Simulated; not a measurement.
# ZrS (Fm-3m): relaxation of cell and atoms with RPBE+D3(BJ)

Aim: the relaxation of cell and atoms of ZrS with RPBE+D3(BJ).

All numbers are computed with an electronic-structure code; they aren't measurements. Logs are shortened: lines on timing, memory, paths and dates and some standing lists are left out, and cuts for length are marked.

**1. Starting point**

It takes space group Fm-3m (No. 225, cubic). The conventional cell has a = 5.250 Å, b = 5.250 Å, c = 5.250 Å, α = 90.00°, β = 90.00°, γ = 90.00°. Around Zr (site symmetry m-3m) lie 6 S at 2.62 Å. S (site symmetry m-3m) is surrounded by 6 Zr at 2.62 Å.

**2. Relaxation of cell and atoms, RPBE+D3(BJ)**

Input file input.yaml:

```yaml
crystal:
  lattice:
    - [0.0, 2.625, 2.625]
    - [2.625, 0.0, 2.625]
    - [2.625, 2.625, 0.0]
  atoms:
    - { symbol: Zr, position: [0.0, 0.0, 0.0] }
    - { symbol: S, position: [0.5, 0.5, 0.5] }
kpoints:
  mp_grid: { grid: [9, 9, 9] }
scf:
  occupations: { method: fermi_dirac, width: 0.05 }
hamiltonian:
  xc: rpbe
  dispersion: d3bj
  pseudopotentials: { kind: all_electron, lapw: { basis_error: 0.001 } }
output:
  forces: true
  stress: true
relax:
  f_tol: 0.01
  max_steps: 60
  cell: {}
```

Potentials or basis: all-electron LAPW, scalar-relativistic.

The run is started by

```
$ dft run input.yaml --threads 1 --pin off --max-ram 3072MiB --backend cpu --events-out ev --progress --plain --runs-dir out
```

The log of the run:

```text
Warning: RAYON_NUM_THREADS=1 ignored (pool sized by the plan → 1); use --threads N
The last accepted step is kept in <dir> (removed where the run ends without a failure and the disk answers)
LAPW: plane waves up to 7.668 Å⁻¹, error target 1.0e-3 eV per atom; small_component_spin mean_spin; S in spheres of 1.147 Å, 14 of its electrons in bands, Dirac shells []; Zr in spheres of 1.399 Å, 28 of its electrons in bands, Dirac shells [] (how accurate: hamiltonian.pseudopotentials.lapw.basis_error, Limitations)
Engine: dft, aarch64-unknown-linux-gnu
Pseudopotentials: kind: all_electron
Pseudopotential: Zr, LAPW, valence charge 28, lapw/all_electron/scalar/gaussian/Zr, Koelling and Harmon's equation, gaussian nucleus
Pseudopotential: S, LAPW, valence charge 14, lapw/all_electron/scalar/gaussian/S, Koelling and Harmon's equation, gaussian nucleus
Functional definition: RPBE
  parameter kappa = 0.804
  parameter beta = 0.06672455060314922
  exchange = rpbe_x(kappa = kappa, mu = beta*pi^2/3)
  correlation = pbe_c(beta = beta)
Crystal: 2 atoms, lattice volume = 36.176 Å³
Basis set: ecut = 224.02487828356558 eV, 283 PW (Γ), exchange–correlation at level 2
Bands: 26, of which v1, the nominal top of the filled ones, is band 21 counted from 1 (20 counted from 0)
Symmetry: 48 space group operations
Space group: Fm-3m (ITA 225), of the structure as read, at distance tolerance 3.3e-5 Å
k-points: 35 of 729
Non-local potential: Zr, projectors of the file, none
Non-local potential: S, projectors of the file, none
Initial density: superposition of atomic densities (chi_scale 0.1, normalization cell, long waves kept (reshape's long-wave potential 0.00 eV rms))
Initial wavefunctions: plane waves of lowest kinetic energy (no species holds an atomic orbital)
Functional: x = rpbe, c = pbe(β = 0.06672455060314922)
iter 1 solved again at ethr=1.11e-3 eV; its pass at ethr=1.00e-1 eV (dr2=4.67e-1 eV) is discarded
SCF iter   1: F=—  HF=-108808.141873 eV  |F-HF|=—  |Δ(HF+E_count)|=         —  Δρ=2.66e-2  dr2=4.67e-1  ethr=1.11e-3  ⟨swp⟩=2.0  Hψ=5798  notcnv=0
preconditioner: auto → Kerker (q_TF=auto, 2.797 Å⁻¹)  [metal: Δε(μ)=0.118 eV  Ē_g=9.680 eV  σ=0.050 eV  W_gap=0.48  n_scr=14 (ndim 8)  ℏωp=19.5 eV  f_vac=0.000  D(μ)=1.43/eV (n_scr^D=14)]
SCF iter   2: F=—  HF=-108808.002045 eV  |F-HF|=—  |Δ(HF+E_count)|=   1.40e-1  Δρ=1.35e-2  dr2=1.22e-1  ethr=1.11e-3  ⟨swp⟩=2.0  Hψ=2890  notcnv=0
SCF iter   3: F=—  HF=-108807.993802 eV  |F-HF|=—  |Δ(HF+E_count)|=   8.24e-3  Δρ=8.24e-3  dr2=4.67e-2  ethr=2.90e-4  ⟨swp⟩=2.0  Hψ=2695  notcnv=0
iter 4 solved again at ethr=1.34e-6 eV; its pass at ethr=1.11e-4 eV (dr2=5.61e-4 eV) is discarded
SCF iter   4: F=—  HF=-108807.993302 eV  |F-HF|=—  |Δ(HF+E_count)|=         —  Δρ=1.57e-3  dr2=5.62e-4  ethr=1.34e-6  ⟨swp⟩=2.0  Hψ=4683  notcnv=0
the basis was enlarged: its passes take 304.1 KiB over the memory plan, 1 of 1 planned eigensolver slots
SCF iter   5: F=—  HF=-108807.992481 eV  |F-HF|=—  |Δ(HF+E_count)|=   8.20e-4  Δρ=4.42e-4  dr2=4.09e-5  ethr=1.34e-6  ⟨swp⟩=2.9  Hψ=2801  notcnv=0
SCF iter   6: F=—  HF=-108807.992502 eV  |F-HF|=—  |Δ(HF+E_count)|=   2.10e-5  Δρ=1.59e-4  dr2=1.29e-5  ethr=9.73e-8  ⟨swp⟩=3.0  Hψ=2808  notcnv=0
SCF iter   7: F=—  HF=-108807.992503 eV  |F-HF|=—  |Δ(HF+E_count)|=   8.20e-7  Δρ=5.59e-5  dr2=1.08e-6  ethr=3.06e-8  ⟨swp⟩=2.1  Hψ=2738  notcnv=0
SCF iter   8: F=-108807.992503 eV  HF=-108807.992503 eV  |F-HF|=3.64e-8  |Δ(HF+E_count)|=   2.68e-7  Δρ=1.51e-5  dr2=9.81e-8  ethr=2.58e-9  ⟨swp⟩=3.0  Hψ=2806  notcnv=0
SCF 1 converged in 8 iterations: F = -108807.992503 eV  dr2 = 9.81e-8
relax step   1: F+E_penalty+E_count = -108807.99250295 eV  Δ(F+E_penalty+E_count) = +0.000e0 eV  max|allowed force component| = 1.282e-30 eV/Å  Δτ_max = 0.0000 Å  P = -28.172 GPa  Ω = 36.176 Å³  (8 SCF iters, accepted)
Crystal: 2 atoms, lattice volume = 31.139 Å³
Basis set: ecut = 247.57506997929963 eV, 283 PW (Γ), exchange–correlation at level 2
Initial density: handed on by an earlier stage of this run
Initial wavefunctions: those handed on with the density
iter 1 solved again at ethr=4.97e-6 eV; its pass at ethr=1.00e-1 eV (dr2=2.09e-3 eV) is discarded
SCF iter   1: F=—  HF=-108808.636593 eV  |F-HF|=—  |Δ(HF+E_count)|=         —  Δρ=2.20e-3  dr2=1.89e-3  ethr=4.97e-6  ⟨swp⟩=4.4  Hψ=4907  notcnv=0
preconditioner: auto → none  [insulator: Δε(μ)=0.148 eV  Ē_g=10.249 eV  σ=0.050 eV  W_gap=0.58  n_scr=14 (ndim 8)  ℏωp=21.0 eV  f_vac=0.000  D(μ)=1.15/eV (n_scr^D=14)  ε∞_Penn≈5.2]
iter 2 solved again at ethr=3.63e-7 eV; its pass at ethr=4.49e-6 eV (dr2=1.52e-4 eV) is discarded
SCF iter   2: F=—  HF=-108808.635877 eV  |F-HF|=—  |Δ(HF+E_count)|=   7.16e-4  Δρ=7.03e-4  dr2=1.53e-4  ethr=3.63e-7  ⟨swp⟩=2.0  Hψ=4519  notcnv=0
SCF iter   3: F=—  HF=-108808.635845 eV  |F-HF|=—  |Δ(HF+E_count)|=   3.17e-5  Δρ=4.32e-4  dr2=5.66e-5  ethr=3.63e-7  ⟨swp⟩=3.0  Hψ=2773  notcnv=0
SCF iter   4: F=—  HF=-108808.635861 eV  |F-HF|=—  |Δ(HF+E_count)|=   1.53e-5  Δρ=7.63e-5  dr2=9.54e-7  ethr=1.35e-7  ⟨swp⟩=2.0  Hψ=2644  notcnv=0
SCF iter   5: F=-108808.635862 eV  HF=-108808.635862 eV  |F-HF|=1.58e-8  |Δ(HF+E_count)|=   1.24e-6  Δρ=9.63e-6  dr2=1.19e-8  ethr=2.27e-9  ⟨swp⟩=3.0  Hψ=2799  notcnv=0
SCF 2 converged in 5 iterations: F = -108808.635862 eV  dr2 = 1.19e-8
relax step   2: F+E_penalty+E_count = -108808.63586190 eV  Δ(F+E_penalty+E_count) = -6.434e-1 eV  max|allowed force component| = 1.101e-30 eV/Å  Δτ_max = 0.0000 Å  P = -9.913 GPa  Ω = 31.139 Å³  (5 SCF iters, accepted)
Crystal: 2 atoms, lattice volume = 28.956 Å³
Basis set: ecut = 259.8679425202493 eV, 283 PW (Γ), exchange–correlation at level 2
iter 1 solved again at ethr=6.91e-7 eV; its pass at ethr=1.00e-1 eV (dr2=2.90e-4 eV) is discarded
SCF iter   1: F=—  HF=-108808.676202 eV  |F-HF|=—  |Δ(HF+E_count)|=         —  Δρ=1.01e-3  dr2=2.96e-4  ethr=6.91e-7  ⟨swp⟩=4.5  Hψ=5013  notcnv=0
preconditioner: auto → Kerker (q_TF=auto, 2.903 Å⁻¹)  [metal: Δε(μ)=0.137 eV  Ē_g=10.752 eV  σ=0.050 eV  W_gap=0.48  n_scr=14 (ndim 8)  ℏωp=21.8 eV  f_vac=0.000  D(μ)=1.06/eV (n_scr^D=8)]
SCF iter   2: F=—  HF=-108808.676029 eV  |F-HF|=—  |Δ(HF+E_count)|=   1.73e-4  Δρ=6.12e-4  dr2=1.15e-4  ethr=6.91e-7  ⟨swp⟩=2.0  Hψ=2644  notcnv=0
SCF iter   3: F=—  HF=-108808.676018 eV  |F-HF|=—  |Δ(HF+E_count)|=   1.14e-5  Δρ=3.26e-4  dr2=3.74e-5  ethr=2.73e-7  ⟨swp⟩=2.0  Hψ=2644  notcnv=0
SCF iter   4: F=—  HF=-108808.676021 eV  |F-HF|=—  |Δ(HF+E_count)|=   2.76e-6  Δρ=1.31e-4  dr2=6.52e-6  ethr=8.90e-8  ⟨swp⟩=2.0  Hψ=2644  notcnv=0
iter 5 solved again at ethr=6.44e-10 eV; its pass at ethr=1.55e-8 eV (dr2=2.71e-7 eV) is discarded
SCF iter   5: F=—  HF=-108808.676022 eV  |F-HF|=—  |Δ(HF+E_count)|=   7.48e-7  Δρ=2.86e-5  dr2=2.70e-7  ethr=6.44e-10  ⟨swp⟩=2.0  Hψ=4518  notcnv=0
SCF iter   6: F=-108808.676022 eV  HF=-108808.676022 eV  |F-HF|=2.98e-9  |Δ(HF+E_count)|=   4.40e-8  Δρ=7.92e-6  dr2=1.52e-8  ethr=6.43e-10  ⟨swp⟩=2.0  Hψ=2644  notcnv=0
SCF 3 converged in 6 iterations: F = -108808.676022 eV  dr2 = 1.52e-8
relax step   3: F+E_penalty+E_count = -108808.67602159 eV  Δ(F+E_penalty+E_count) = -4.016e-2 eV  max|allowed force component| = 1.118e-30 eV/Å  Δτ_max = 0.0000 Å  P = +4.986 GPa  Ω = 28.956 Å³  (6 SCF iters, accepted)
Crystal: 2 atoms, lattice volume = 29.624 Å³
Basis set: ecut = 255.94209904365374 eV, 283 PW (Γ), exchange–correlation at level 2
iter 1 solved again at ethr=6.53e-8 eV; its pass at ethr=1.00e-1 eV (dr2=2.74e-5 eV) is discarded
SCF iter   1: F=—  HF=-108808.685789 eV  |F-HF|=—  |Δ(HF+E_count)|=         —  Δρ=3.13e-4  dr2=2.91e-5  ethr=6.53e-8  ⟨swp⟩=4.5  Hψ=5039  notcnv=0
preconditioner: auto → none  [insulator: Δε(μ)=0.147 eV  Ē_g=10.606 eV  σ=0.050 eV  W_gap=0.54  n_scr=14 (ndim 8)  ℏωp=21.6 eV  f_vac=0.000  D(μ)=1.08/eV (n_scr^D=14)  ε∞_Penn≈5.1]
SCF iter   2: F=—  HF=-108808.685774 eV  |F-HF|=—  |Δ(HF+E_count)|=   1.54e-5  Δρ=1.22e-4  dr2=3.67e-6  ethr=6.53e-8  ⟨swp⟩=2.0  Hψ=2644  notcnv=0
SCF iter   3: F=—  HF=-108808.685774 eV  |F-HF|=—  |Δ(HF+E_count)|=   4.47e-7  Δρ=5.35e-5  dr2=8.16e-7  ethr=8.74e-9  ⟨swp⟩=3.0  Hψ=2735  notcnv=0
iter 4 solved again at ethr=8.22e-11 eV; its pass at ethr=1.94e-9 eV (dr2=3.45e-8 eV) is discarded
SCF iter   4: F=-108808.685774 eV  HF=-108808.685774 eV  |F-HF|=2.42e-8  |Δ(HF+E_count)|=   1.10e-7  Δρ=1.59e-5  dr2=3.46e-8  ethr=8.22e-11  ⟨swp⟩=2.0  Hψ=4521  notcnv=0
SCF 4 converged in 4 iterations: F = -108808.685774 eV  dr2 = 3.46e-8
relax step   4: F+E_penalty+E_count = -108808.68577397 eV  Δ(F+E_penalty+E_count) = -9.752e-3 eV  max|allowed force component| = 1.331e-30 eV/Å  Δτ_max = 0.0000 Å  P = -0.210 GPa  Ω = 29.624 Å³  (4 SCF iters, accepted)
Crystal: 2 atoms, lattice volume = 29.596 Å³
Basis set: ecut = 256.1061106100109 eV, 283 PW (Γ), exchange–correlation at level 2
iter 1 solved again at ethr=1.28e-9 eV; its pass at ethr=1.00e-1 eV (dr2=5.39e-7 eV) is discarded
SCF iter   1: F=—  HF=-108808.685790 eV  |F-HF|=—  |Δ(HF+E_count)|=         —  Δρ=1.27e-5  dr2=3.61e-8  ethr=1.28e-9  ⟨swp⟩=4.9  Hψ=4801  notcnv=0
preconditioner: auto → none  [insulator: Δε(μ)=0.146 eV  Ē_g=10.611 eV  σ=0.050 eV  W_gap=0.53  n_scr=14 (ndim 8)  ℏωp=21.6 eV  f_vac=0.000  D(μ)=1.08/eV (n_scr^D=14)  ε∞_Penn≈5.1]
SCF iter   2: F=-108808.685793 eV  HF=-108808.685793 eV  |F-HF|=5.56e-9  |Δ(HF+E_count)|=   2.97e-6  Δρ=6.37e-6  dr2=9.03e-9  ethr=8.60e-11  ⟨swp⟩=3.0  Hψ=2930  notcnv=0
SCF 5 converged in 2 iterations: F = -108808.685793 eV  dr2 = 9.03e-9
relax step   5: F+E_penalty+E_count = -108808.68579274 eV  Δ(F+E_penalty+E_count) = -1.876e-5 eV  max|allowed force component| = 8.135e-31 eV/Å  Δτ_max = 0.0000 Å  P = -0.002 GPa  Ω = 29.596 Å³  (2 SCF iters, accepted)
iter 1 solved again at ethr=2.30e-11 eV; its pass at ethr=1.00e-1 eV (dr2=9.66e-9 eV) is discarded
SCF iter   1: F=—  HF=-108808.685790 eV  |F-HF|=—  |Δ(HF+E_count)|=         —  Δρ=6.25e-6  dr2=8.68e-9  ethr=2.30e-11  ⟨swp⟩=3.2  Hψ=4784  notcnv=0
iter 2 solved again at ethr=1.99e-12 eV; its pass at ethr=2.07e-11 eV (dr2=8.36e-10 eV) is discarded
SCF iter   2: F=-108808.685793 eV  HF=-108808.685793 eV  |F-HF|=5.81e-9  |Δ(HF+E_count)|=   3.05e-6  Δρ=2.50e-6  dr2=8.37e-10  ethr=3.70e-12 (applied; sched 1.99e-12)  ⟨swp⟩=2.0  Hψ=4852  notcnv=0
SCF 6 converged in 2 iterations: F = -108808.685793 eV  dr2 = 8.37e-10
relax step   6: F+E_penalty+E_count = -108808.68579316 eV  Δ(F+E_penalty+E_count) = -4.292e-7 eV  max|allowed force component| = 8.710e-31 eV/Å  Δτ_max = 0.0000 Å  P = -0.002 GPa  Ω = 29.596 Å³  stress off target by 1.67e-3 GPa  SCF on the basis re-selected at this cell (its energy is not comparable with the rows above)  (2 SCF iters)
basis re-selected at this cell: Δ(F+E_penalty+E_count) = -4.292e-7 eV, ΔP = +0.000 GPa vs the last step (what re-selecting the basis moved, after the strain that the cell walked since its last selection, with what the two solves' SCF thresholds leave and, on support functions, any second-order correction that the steps lacked; it is no measure of the basis error at this ecutwfc). This SCF's stress stands 1.67e-3 GPa from its target on what of the cell is left free (relax.cell.stress_tol is 5.00e-2 GPa) and its largest allowed force component is 8.71e-31 eV/Å (relax.f_tol is 1.00e-2 eV/Å): within both
SCF converged after 2 iterations
Free energy (F): -108808.685793 eV
Harris-Foulkes:  -108808.685793 eV  (|F-HF|=5.81e-9)
Internal energy: -108808.676847 eV  (E = F + TS)
E sigma→0 (E₀):  -108808.681320 eV
Entropy (-TS):   -0.008946 eV (-4.473 meV/atom)
Fermi energy:    20.096998 eV
--- Per-component energies (eV) ---
  E_band       = -4384.845314
  E_kinetic    = 112094.039319
  E_xc         = -3826.875534
  E_electrostatic = -217069.146071  (all electrons and nuclei)
  E_disp       = -6.694560  (pairwise vdW)
  E_smearing   = -0.008946  (= −TS)
  E_closure    = 0.000000  (closes the sum)
  E_atoms      = -108789.398261  (free atoms, spherical and without spin; not in F)
  Σ components = -108808.685793   (vs F -108808.685793, Δ=0.00e0)
  Basis errors (estimates in eV, not in F): energy 4.0e-4 per atom: plane waves 3.7e-4 (2.1e-4 summed), levels above the bands 7.2e-37, relativity 5.6e-8, radial functions 2.8e-5, core shells 4.2e-6; eigenvalues (radial functions only) 1.4e-6; not estimated: angular momenta, meshes, grids; target (lapw.basis_error) 1.0e-3; muffin-tin radii S 1.073 Å, Zr 1.309 Å
--- Forces (eV/Å), atoms counted from 1 ---
  atom   1  Zr    -0.00000000     0.00000000     0.00000000
  atom   2  S      0.00000000    -0.00000000    -0.00000000
  max |Σ_I F_I| component: 1.68e-30 eV/Å
--- Stress (GPa, compression-positive) ---
       -0.001667      -0.000000      -0.000000
       -0.000000      -0.001667      -0.000000
       -0.000000      -0.000000      -0.001667
  P = ⅓ Tr σ = -0.0017 GPa (-0.017 kbar)
--- Relaxed structure (5 steps of the walk, 5 accepted, 1 SCFs on fresh bases) ---
  F+E_penalty+E_count = -108808.68579316 eV   max|allowed force component| = 8.710e-31 eV/Å   (the final SCF, on the basis selected at the relaxed cell)
  cell:  # Å, volume = 29.5960 Å³
    - [7.483828121792957e-34, 2.455090254673349, 2.4550902546733493]
    - [2.4550902546733493, -8.566594678783267e-34, 2.4550902546733493]
    - [2.4550902546733493, 2.455090254673349, 1.9871950928292805e-33]
  atoms:
    - { symbol: Zr, position: [-1.5285158288787804e-35, 3.668437989309024e-35, 1.2228126631029421e-35] }
    - { symbol: S, position: [0.5, 0.5, 0.5] }
```

Wall time 21 s (1 thread of Arm Neoverse V2, shared host); peak memory 0.27 GiB.

What came out:

| Property | Result |
| --- | --- |
| Free energy | -108808.6858 eV |
| Relaxed volume | 14.80 Å³/atom |
| Relaxed cell | a = 3.472 Å, b = 3.472 Å, c = 3.472 Å, α = 60.00°, β = 60.00°, γ = 60.00° |
| Space group after relaxing (to 0.05 Å) | Fm-3m (No. 225) |
| Energy gained by relaxing | 346.6 meV/atom |
| Ionic steps | 6 |
| Pressure after relaxing | 0.0 GPa |

Step by step:
```tsv
step	energy change (eV)	largest force (eV/Å)	volume (Å³)
1	0.0000	0.0000	36.18
2	-0.6434	0.0000	31.14
3	-0.6835	0.0000	28.96
4	-0.6933	0.0000	29.62
5	-0.6933	0.0000	29.60
6	-0.6933	0.0000	29.60
```

Final structure:
```
CELL_PARAMETERS angstrom
0.00000 2.45509 2.45509
2.45509 0.00000 2.45509
2.45509 2.45509 0.00000
ATOMIC_POSITIONS crystal
Zr 0.00000 0.00000 0.00000
S 0.50000 0.50000 0.50000
```

Caveat: the volume moved by over 15 %; the volume moved by -18 % from the deposited cell, more than functionals usually miss.
